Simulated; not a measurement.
# K3NaSe2O8, one structure, two calculations

Cell: a structure deposited in the COD, its atoms then relaxed with PBE in this cell.

Space group P-3m1 (No. 164); a = 5.9060, c = 7.5520 Å, γ = 120.00°.

```
site  Wyckoff  site symmetry       x       y       z
  K1       2d            3m.  0.3333  0.6667  0.8351
  K3       1b           -3m.  0.0000  0.0000  0.5000
  Na       1a           -3m.  0.0000  0.0000  0.0000
  Se       2d            3m.  0.3333  0.6667  0.2780
  O7       2d            3m.  0.3333  0.6667  0.4958
  O9       6i            .m.  0.1807  0.3615  0.1982
```

One atom of each set is listed.

First run. Method: Kohn–Sham DFT, PBE, plane waves and PAW, scalar-relativistic, 420 eV cutoff, Γ-centred 5×5×3 k-points, Fermi–Dirac smearing 0.02 eV.

| site | V_zz (10²¹ V/m²) | η |
| --- | --- | --- |
| K1 | 0.008 | 0.00 |
| K3 | -1.52 | 0.00 |
| Na | -0.17 | 0.00 |
| Se | -2.50 | 0.00 |
| O7 | 17.56 | 0.00 |
| O9 | 16.70 | 0.00 |

Second run. The same atoms and settings, except that the functional is r2SCAN and the cutoff is 500 eV.

(1) What does the second run give?

Results:

(1) 

| site | V_zz | η | change of V_zz |
| --- | --- | --- | --- |
| K1 | -0.027 | 0.00 | -0.03 |
| K3 | -1.69 | 0.00 | -0.17 |
| Na | -0.18 | 0.00 | -0.01 |
| Se | -2.78 | 0.00 | -0.28 |
| O7 | 18.09 | 0.00 | +0.53 |
| O9 | 17.32 | 0.00 | +0.62 |

The largest change of V_zz is on O9, from 16.70 to 17.32. In per cent, |V_zz| changes by +11 on K, +11 on Se, +3 to +4 on O (all sites that start above 0.5).

For the second run: The largest force is 0.7 eV/Å, so the atoms aren't at the calculated equilibrium and relaxing them would move these values.

Time and hardware: of two timed runs behind this (inputs of 14 atoms), the shorter needed 37 s of wall time and the longer 50 s, on one thread of Arm Neoverse V2. Launch command: `dft run input.yaml --threads 1 --pin off --max-ram 2560MiB --backend cpu --events-out ev --progress --plain --runs-dir out`. The hosts were shared, so the times are rough. The program was a development build.
